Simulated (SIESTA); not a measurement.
AsPRu under changes of volume

One of the cells (16.362 Å³/atom); the others are scaled copies at fixed shape and fractional positions:

```
Ru As P
1.0
     5.36264    0.00000    0.00000
     0.00000    2.98117    0.00000
    -0.20624    0.00000    6.14062
Ru As P
2 2 2
Cartesian
  0.0000 0.0000 0.0000
  2.5782 1.4906 3.0703
  1.5849 1.4906 5.3010
  3.5715 1.4906 0.8396
  4.3572 0.0000 3.8492
  0.7992 0.0000 2.2914
```

The cell comes from a database or a generator and needn't be the stable form of this composition.

| Property | Result |
| --- | --- |
| Program | SIESTA 5.4.2 |
| Functional | PBEsol |
| Potentials or basis | PseudoDojo 0.4 standard (PBEsol files) |
| Basis | DZP (energy shift 0.003 Ry; two zetas on semicore shells) |
| Grid cutoff | 800 Ry |
| Energy shift | 0.003 Ry |
| k mesh | 5 × 9 × 5 |
| Occupations | fermi-dirac, width 0.05 eV |
| Spin | no spin polarisation |

| volume (Å³/atom) | energy over the lowest point (meV/atom) | pressure (GPa) | gap on the mesh (eV) | largest force (eV/Å) |
| --- | --- | --- | --- | --- |
| 15.078 | ? | ? | ? | ? |
| 15.399 | 4.43 | 4.3 | 0.45 | 0.231 |
| 15.720 | 0.00 | 0.3 | 0.45 | 0.166 |
| 16.362 | 13.09 | -6.5 | 0.46 | 0.139 |
| 16.682 | 29.09 | -9.4 | 0.47 | 0.173 |
| 17.003 | 50.45 | -11.9 | 0.47 | 0.217 |

What does the run at 15.078 Å³/atom give?

Energy over the lowest point 17.51 meV/atom; pressure 8.9 GPa; gap on the mesh 0.44 eV; largest force 0.291 eV/Å.

Worked out: A Birch-Murnaghan fit of order 3 (a polynomial in V^(-2/3)) to the other rows has its minimum at 15.74 Å³/atom with B0 = V·E''(V) = 185 GPa and B' = 4.6 at fixed shape and positions, which overstates the stiffness. It gives 17.42 meV/atom at 15.078 Å³/atom, against the run's 17.51, and -dE/dV = 8.8 GPa, against 8.9. A straight line through the other rows of the gap, of slope 0.234 eV per unit of ln V, extrapolates to 0.44 eV, against the run's 0.44.

Energies are extrapolated to zero smearing.

Caveats: an odd mesh through Γ misses points on the zone boundary, where band edges often lie; the basis of atomic orbitals isn't converged, which shifts pressures, moduli and gaps. Spin-orbit coupling on As, Ru is left out.

Timing: 6 timed runs behind this (PBEsol single point; inputs of 6 atoms) took 2.5 to 2.8 min of wall time each (median 2.6 min), on one thread of Arm Neoverse V2. Launch command of the longest: `siesta AsPRu.fdf > AsPRu.out 2>&1`. The hosts were shared with other jobs.
